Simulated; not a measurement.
Superlattices of relaxed bulk Ag (Fm-3m, 17.83 Å³/atom, gap on the mesh 0.00 eV) and Pd in the same structure; m/n counts planes of the exchanged element, first for Ag. Cell and atoms are relaxed, and the formation energy counts from both relaxed end members.

These are results of DFT PBE, scalar-relativistic, plane waves, PAW, not measurements.

Cutoff 420 eV; k points 12×12×4 on the computed 6-atom cell (Γ-centred); Gaussian smearing, width 0.10 eV; no spin polarisation.

Start (3/3 along [001]):

```
Ag Pd
1.0
     2.86004    0.00000    0.00000
     0.00000    2.86004    0.00000
     0.00000    0.00000   12.13413
Ag Pd
3 3
Direct
  0.00000 0.00000 0.00000
  0.50000 0.50000 0.16667
  0.00000 0.00000 0.33333
  0.50000 0.50000 0.50000
  0.00000 0.00000 0.66667
  0.50000 0.50000 0.83333
```

**Question.** Relax it.

**Answer.** The free energy falls by 14 meV/atom.

- formation energy (meV/atom): -19.3
- volume (Å³/atom): 16.48
- gap on the mesh (eV): 0

Relaxed structure:
```yaml
crystal:
  lattice:
    - [2.83876, 0.00000, 0.00000]
    - [0.00000, 2.83876, 0.00000]
    - [0.00000, 0.00000, 12.27314]
  atoms:
    - { symbol: Ag, position: [0.00000, 0.00000, 0.99085] }
    - { symbol: Ag, position: [0.50000, 0.50000, 0.16667] }
    - { symbol: Ag, position: [0.00000, 0.00000, 0.34248] }
    - { symbol: Pd, position: [0.50000, 0.50000, 0.50832] }
    - { symbol: Pd, position: [0.00000, 0.00000, 0.66667] }
    - { symbol: Pd, position: [0.50000, 0.50000, 0.82501] }
```

Small energy differences in metals hang on the k mesh (about 10 mJ/m² or 1 to 2 meV/atom on the mesh of the relaxation).

Time: 87 s on 2 threads of Intel(R) Xeon(R) Platinum 8488C (Sapphire Rapids) (shared host), peak memory 0.72 GiB.